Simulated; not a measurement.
# AlN: the change of energy above lowest point with volume scale

Free energy against uniform scaling of the volume at fixed shape and fractions; periodic cell, basis, potentials, k mesh and filling as listed. The results are calculated, by an electronic-structure code.

The cell before it is scaled or strained (space group Fm-3m, No. 225):
```
cell vectors (Å)
   0.0000     1.9755     1.9755
   1.9755     0.0000     1.9755
   1.9755     1.9755     0.0000
atoms (fractions of the cell vectors)
Al  0.00000  0.00000  0.00000
N   0.50000  0.50000  0.50000
```

Settings of every row: functional PBE; dispersion none; potentials PAW; wave cutoff 500 eV; density cutoff 2000 eV; k mesh 7x7x7; k shift 0x0x0; occupations fixed; smearing width 0 eV; spin none.

Limits: minimum outside the range.

| row | volume scale | V (Å³/atom) | energy above lowest point (meV/atom) |
| --- | --- | --- | --- |
| 1 | 0.9406 | 7.252 | 159.1 |
| 2 | 0.9703 | 7.481 | 95.6 |
| 3 | 1 | 7.71 | 49.3 |
| 4 | 1.0297 | 7.939 | ? |
| 5 | 1.0594 | 8.168 | 0 |

Question: what energy above lowest point should row 4 give?

Worked fit of energy above lowest point. Take u = (V_r/V)^(2/3) − 1 with V_r = 7.5955 Å³ an atom, which is twice the finite (Eulerian) strain; such expansions in the strain, on which the Birch-Murnaghan equation of state is built, carry the rest volume and the bulk modulus. The shown rows have u = 0.03133, 0.01018, -0.00993, -0.04729. Least squares give energy above lowest point = 70.44 + 2296 × u + 17053 × u² meV/atom; a straight line predicts inner rows, each left out in turn, worse (root mean square 17 against 0.048 meV/atom). All shown rows lie on it to the printed digit. The withheld row has u = -0.02906, so the fit gives 70.44 + 2296 × (-0.02906) + 17053 × (-0.02906)² = 18.1 meV/atom.

The calculation gave 18.1 meV/atom. The fit meets it to the printed digit.

Time and hardware: 5 timed runs behind this (inputs of 2 atoms) needed 0.25 to 0.33 s of wall time each (median 0.26 s), on one thread of Arm Neoverse V1. The hosts were shared, and the program was a development build.
